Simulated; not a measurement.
# TaInS₂: what symmetry allows forces and stress to be

```
CELL_PARAMETERS angstrom
3.31575 0.00000 0.00000
-1.65788 2.87152 0.00000
0.00000 0.00000 8.83041
ATOMIC_POSITIONS crystal
Ta 0.02612 0.05224 0.50000
In 0.66667 0.33333 0.00000
S 0.66667 0.33333 0.67589
S 0.66667 0.33333 0.32411
```

All numbers below come from DFT PBE, scalar-relativistic, plane waves, PAW.

Plane waves to 420 eV, a k mesh through Γ of 12×12×4 on the computed 4-atom cell and Gaussian smearing (0.10 eV); no spin polarisation.

This distorted cell has space group Amm2, with 4 operations.

**Question.** Without a calculation: in which directions can each atom feel a force?

**Answer.** A force must be left unchanged by every operation that keeps its atom in place, so it lies in the space that those operations leave fixed. Atoms that the group maps onto each other feel forces of one size.
| atom | site symmetry | operations at the site | equivalent to atom | allowed force (Cartesian) |
| --- | --- | --- | --- | --- |
| Ta1 | mm2 | 4 | 1 | along (0.00, 1.00, 0.00) |
| In2 | mm2 | 4 | 2 | along (0.00, 1.00, 0.00) |
| S3 | .m. | 2 | 3 | in the plane normal to (1.00, 0.00, 0.00) |
| S4 | .m. | 2 | 3 | in the plane normal to (1.00, 0.00, 0.00) |

That leaves 4 independent force components of 12, tied by 1 condition that the forces sum to zero, so 3 remain. A relaxation in this cell that keeps the symmetry moves the atoms in these directions alone.

**Question.** And the stress tensor?

**Answer.** It must be invariant under the point group, which leaves 3 independent components: yz, xz, xy vanish.

**Question.** Do the computed values obey this?

**Answer.** Yes. Forces (eV/Å):
```
Ta1  0.000 -2.417  0.000
In2  0.000  0.005  0.000
S3   0.000  1.206  0.373
S4   0.000  1.206 -0.373
```

Stress (GPa, compression positive, xx yy zz yz xz xy): 4.39 -0.33 3.54 0.00 0.00 0.00. The program imposes the same operations on density, forces and stress, so this confirms the analysis and is no independent test of the calculation.

Spin–orbit coupling is left out, which can shift energies with elements as heavy as these.

Cost: the PBE single point behind this (4 atoms in its input) needed 34 s (wall time) on one thread (processor not recorded). Launch command: `dft run input.yaml --threads 1 --pin off --max-ram 1331MiB --backend cpu --events-out ev --progress --plain --runs-dir out`. The program was a development build.
